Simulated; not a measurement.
## How much does the functional matter for the cell of Mg$_{3}$Cd?

The starting cell is an entry of the Crystallography Open Database (1952):

```
CELL_PARAMETERS angstrom
6.31300 0.00000 0.00000
-3.15650 5.46722 0.00000
0.00000 0.00000 5.07400
ATOMIC_POSITIONS crystal
Mg 0.83300 0.66600 0.25000
Mg 0.16700 0.83300 0.75000
Mg 0.33400 0.16700 0.25000
Mg 0.16700 0.33400 0.75000
Mg 0.83300 0.16700 0.25000
Mg 0.66600 0.83300 0.75000
Cd 0.33333 0.66667 0.25000
Cd 0.66667 0.33333 0.75000
```

Atoms and cell were relaxed at zero pressure with plane-wave PAW DFT (one set of PAW datasets, made under PBE, for all functionals; 420 eV; 6×6×6 Γ-centred mesh, fermi-dirac occupations of width 0.100 eV; no spin polarisation, no spin-orbit coupling, no dispersion correction), keeping the symmetry (P6_3/mmc, No. 194).

Task: What cells and energies do LDA, PBEsol, PBE give?

Result: The relaxed conventional cells:

```json
{"functional": "LDA", "a (Å)": "6.172", "c (Å)": "4.906", "volume (Å³/atom)": "20.23", "formation energy (eV/atom)": "-0.099"}
{"functional": "PBEsol", "a (Å)": "6.263", "c (Å)": "4.988", "volume (Å³/atom)": "21.18", "formation energy (eV/atom)": "-0.087"}
{"functional": "PBE", "a (Å)": "6.334", "c (Å)": "5.062", "volume (Å³/atom)": "21.99", "formation energy (eV/atom)": "-0.079"}
{"functional": "the entry", "a (Å)": "6.313", "c (Å)": "5.074", "volume (Å³/atom)": "21.89", "formation energy (eV/atom)": "–"}
```

LDA gives the smallest volume and PBE the largest, 8.7 % more, the usual order, since LDA overbinds and PBE's gradient terms loosen the lattice. Against the entry's volume: LDA -7.6 %, PBEsol -3.3 %, PBE +0.4 %. No verdict is drawn from this: the entry is old or was flagged in a check, so the entry may be off as well as the functionals. The formation energies span 0.02 eV an atom, lowest under LDA.

Caveats: each relaxation keeps the start's symmetry, so a distorted cell may lie lower; computed cells are at 0 K with fixed nuclei, while the entry holds thermal expansion, often some tenths of a per cent in volume and more in soft crystals; formation energies are at zero smearing against the elements' usual phases under the same functional, gases as free molecules, uncorrected.

Run times: 4 timed runs behind this (inputs of 8 atoms) took 29 to 50 s of wall time each, on 2 threads of Arm Neoverse V2. Launch command: `dft run input.yaml --threads 2 --pin off --max-ram 5632MiB --backend cpu --events-out ev --progress --plain --runs-dir out`. The hosts were shared, so the times are rough. The program was a development build.
